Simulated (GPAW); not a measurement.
# AlP (F-43m) in GPAW: notebook, part 3 of 3

GPAW 26.7.0.

### Step 6. Dielectric tensor, PBE

This run uses another cell than the first one, of 21.46 Å³/atom, 1.019 times its volume.

File run.py:

```python
import numpy as np
from ase.dft.bandgap import bandgap
from ase.io import read, write
from gpaw import GPAW, PW
from gpaw.response.df import DielectricFunction

atoms = read('POSCAR')

calc = GPAW(mode=PW(450),
            xc='PBE',
            kpts={'size': (7, 7, 7), 'gamma': True},
            occupations={'name': 'fermi-dirac', 'width': 0.001},
            nbands=11,
            convergence={'density': 1e-06},
            maxiter=150,
            txt='gpaw.txt')
atoms.calc = calc
energy = atoms.get_potential_energy()
calc.write('gs.gpw')
write('result.traj', atoms)
print(f'Energy: {energy:.6f} eV')
print('Fermi level:', round(calc.get_fermi_level(), 4), 'eV')
print(f'Gap: {bandgap(calc)[0]:.4f} eV, direct: {bandgap(calc, direct=True)[0]:.4f} eV')

for size in [(21, 21, 21)]:
    name = 'x'.join(str(n) for n in size)
    dense = calc.fixed_density(kpts={'size': size, 'gamma': True},
                               nbands=30, convergence={'bands': 24, 'eigenstates': 1e-7},
                               update_fermi_level=True, txt=f'dense-{name}.txt')
    dense.write(f'{name}.gpw', mode='all')
    df = DielectricFunction(f'{name}.gpw', frequencies=np.array([0.0]), hilbert=False, eta=0.001,
                            ecut=80, nbands=24, intraband=False, txt=f'df-{name}.txt')
    for xc in ['RPA']:
        for direction in ['x', 'y', 'z', [0, 1, 1], [1, 0, 1], [1, 1, 0]]:
            e0, e = df.get_macroscopic_dielectric_constant(xc=xc, direction=direction)
            print(f'{name} {xc} {direction}: {e0:.4f} without, {e:.4f} with local fields')
```

File POSCAR:

```
AlP
1.0
    0.0000000000      2.7789547475      2.7789547475
    2.7789547475      0.0000000000      2.7789547475
    2.7789547475      2.7789547475      0.0000000000
P Al
1 1
Direct
    0.7500000000      0.7500000000      0.7500000000
    0.0000000000      0.0000000000      0.0000000000
```

Potentials or basis: GPAW PAW data sets (gpaw-data 1.2.1), pw.

On the command line:

```console
OMP_NUM_THREADS=1 python run.py
```

gpaw.txt:

```text
__  _  _
 | _ |_)|_||  |
 |__||  | ||/\| - 26.7.0

Input parameters:
  mode=PW(ecut=450.00000000000006),
  convergence={'density': 1e-06},
  kpts=MonkhorstPack(size=(7, 7, 7), gamma=True),
  maxiter=150,
  nbands=11,
  occupations=Occupations(name='fermi-dirac', width=0.001),
  xc=XC(name='PBE')

Diagonalizing LCAO Hamiltonian
Converting LCAO to pw mode

                    P

       Al

Atoms  # Å, Bohr magnetons
|   | symbol |        x |        y |        z |    initial magnetic moments |
|---|--------|----------|----------|----------|-----------------------------|
| 0 |      P | 4.168432 | 4.168432 | 4.168432 | ( 0.0000,  0.0000,  0.0000) |
| 1 |     Al | 0.000000 | 0.000000 | 0.000000 | ( 0.0000,  0.0000,  0.0000) |

Unit cell  # Å
| periodic |        x |        y |        z |  lengths |    angles |
|----------|----------|----------|----------|----------|-----------|
|      yes | 0.000000 | 2.778955 | 2.778955 | 3.930035 | 60.000000 |
|      yes | 2.778955 | 0.000000 | 2.778955 | 3.930035 | 60.000000 |
|      yes | 2.778955 | 2.778955 | 0.000000 | 3.930035 | 60.000000 |

Number of symmetries: 24
Symmetry operations  # r_c * U_cc + t_c -> r_c
|    | kind |            matrix            |
|----|------|------------------------------|
|  0 |  E   |  1, 0, 0,  0, 1, 0,  0, 0, 1 |
|  1 |  σ   |  1, 0, 0,  0, 0, 1,  0, 1, 0 |
|  2 |  σ   |  1, 0,-1,  0, 1,-1,  0, 0,-1 |
|  3 |  C3  |  1, 0,-1,  0, 0,-1,  0, 1,-1 |
[... 130 lines left out ...]
  Trust region scale: 1.0
  Backstep threshold: 4.0
  History deletion threshold: 6.0
  Fourier metric: weight=20.0, sigma=0.015

occupation numbers:
  Fermi-Dirac:
    width: 0.0010  # eV

poisson solver:
  ecut: 3600.0000000000005  # eV

xc functional:
  name: PBE with 2 nearest neighbor stencil

convergence criteria:
- Maximum integral of absolute [dens]ity change: 1e-06 electrons / valence electron
- Maximum [total energy] change in last 3 cyles: 0.0005 eV / valence electron
- Maximum integral of absolute [eigenst]ate change: 4e-08 eV^2 / valence electron
maximum number of iterations: 150

SCF iterations
|iter     | |      energy | eigst |  dens |
|---------|-|-------------|-------|-------|
|iter:   1| |  -10.559870 | -0.25 |       |
|iter:   2| |  -10.514645 | -2.32 | -0.78 |
|iter:   3| |  -10.327094 | -1.81 | -0.81 |
|iter:   4| |  -10.328667 | -3.34 | -1.48 |
|iter:   5| |  -10.328940c| -4.37 | -2.05 |
|iter:   6| |  -10.328985c| -5.78 | -2.77 |
|iter:   7| |  -10.328986c| -7.37 | -3.71 |
|iter:   8| |  -10.328986c| -8.31c| -4.27 |
|iter:   9| |  -10.328986c| -8.77c| -5.08 |
|iter:  10| |  -10.328986c| -9.65c| -5.81 |
|iter:  11| |  -10.328986c|-10.48c| -6.68c|

Converged in 11 steps
Energy contributions relative to reference atoms: (reference = -15906.336924)

Energy contributions:
  Kinetic:          10.132530
  Coulomb:          -9.242340
  Zero:             -0.017971
  External:          0.000000
  Xc:              -11.201205
  Entropy:          -0.000000
  Spinorbit:         0.000000
  ----------------------------
  Free energy:     -10.328986
  Extrapolated:    -10.328986

dipole moment: (-6.651271, -6.651271, -6.651271)  # |e|*Ang

Fermi level: 4.847
Eigenvalues  # (at kpt = [0.000, 0.000, 0.000])
| band index |      eig [eV] | occ [0-2] |
|------------|---------------|-----------|
|          0 |        -7.415 |     2.000 |
|          1 |         3.795 |     2.000 |
|          2 |         3.795 |     2.000 |
|          3 |         3.795 |     2.000 |
|          4 |         6.645 |     0.000 |
|          5 |         8.277 |     0.000 |
|          6 |         8.277 |     0.000 |
|          7 |         8.277 |     0.000 |
|          8 |        12.540 |     0.000 |
|          9 |        12.540 |     0.000 |
|         10 |        13.744 |     0.000 |

Gap: 1.793 eV
Transition (v -> c):
  (s=0, k=0, n=3, [0.00, 0.00, 0.00]) -> (s=0, k=16, n=4, [0.43, 0.43, 0.00])
Direct/indirect transitions are different
Direct gap: 2.850 eV
Transition at: (s=0, k=0, n=3, [0.00, 0.00, 0.00])
# Writing to gs.gpw (mode='')
```

stdout:

```text
Energy: -10.328986 eV
Fermi level: 4.8465 eV
Gap: 1.7934 eV, direct: 2.8498 eV
21x21x21 RPA x: 8.7381 without, 7.5330 with local fields
21x21x21 RPA y: 8.7381 without, 7.5330 with local fields
21x21x21 RPA z: 8.7381 without, 7.5330 with local fields
21x21x21 RPA [0, 1, 1]: 8.7381 without, 7.5330 with local fields
21x21x21 RPA [1, 0, 1]: 8.7381 without, 7.5330 with local fields
21x21x21 RPA [1, 1, 0]: 8.7381 without, 7.5330 with local fields
```

Results:

```yaml
Free_energy: -10.3290 eV
Band_gap_on_the_k_mesh: 1.79 eV, indirect (least direct gap 2.85 eV)
Electronic_dielectric_tensor_diagonal: 7.53
```

Electronic dielectric tensor:
```
7.53 0.00 0.00
0.00 7.53 0.00
0.00 0.00 7.53
```

Caveat: the long-wavelength limit can be off by a per cent or two; an odd mesh through Γ misses points on the zone boundary, where band edges often lie.

### Step 7. Summary

```csv
cell,cutoff (eV),gap on the mesh (eV)
"F-43m, 21.06 Å³/atom",500,1.76
"F-43m, 21.46 Å³/atom",500,1.79
"F-43m, 20.65 Å³/atom",450,1.73
"F-43m, 21.06 Å³/atom",450,1.76
"F-43m, 21.46 Å³/atom",450,1.79
```

Alike in all rows: task dielectric tensor; level PBE; potentials or basis GPAW PAW data sets (gpaw-data 1.2.1), pw; no spin polarisation; k mesh 7 × 7 × 7; smearing fermi-dirac 0.001 eV.


Caveats: the long-wavelength limit can be off by a per cent or two; an odd mesh through Γ misses points on the zone boundary, where band edges often lie.

Absolute energies hang on the potentials; compare differences alone.

### Step 8. Comparison with measurements

Step 2. The gap isn't set beside the deposited one, since this odd mesh misses points on the zone boundary. Against the measured high-frequency dielectric constant of AlP, 7.56 (a printed reference work, textbook), the calculated 7.50 is off by -0.8 %.

Step 3. The gap isn't set beside the deposited one, since this odd mesh misses points on the zone boundary. Against the measured high-frequency dielectric constant of AlP, 7.56 (a printed reference work, textbook), the calculated 7.53 is off by -0.4 %.

Step 4. The gap isn't set beside the deposited one, since this odd mesh misses points on the zone boundary. Measured high-frequency dielectric constant of AlP: 7.56 (a printed reference work, textbook). This calculation gives 7.47 (-1.1 %).

Step 5. The gap isn't set beside the deposited one, since this odd mesh misses points on the zone boundary. Against the measured high-frequency dielectric constant of AlP, 7.56 (a printed reference work, textbook), the calculated 7.50 is off by -0.8 %.

Step 6. The gap isn't set beside the deposited one, since this odd mesh misses points on the zone boundary. Against the measured high-frequency dielectric constant of AlP, 7.56 (a printed reference work, textbook), the calculated 7.53 is off by -0.4 %.
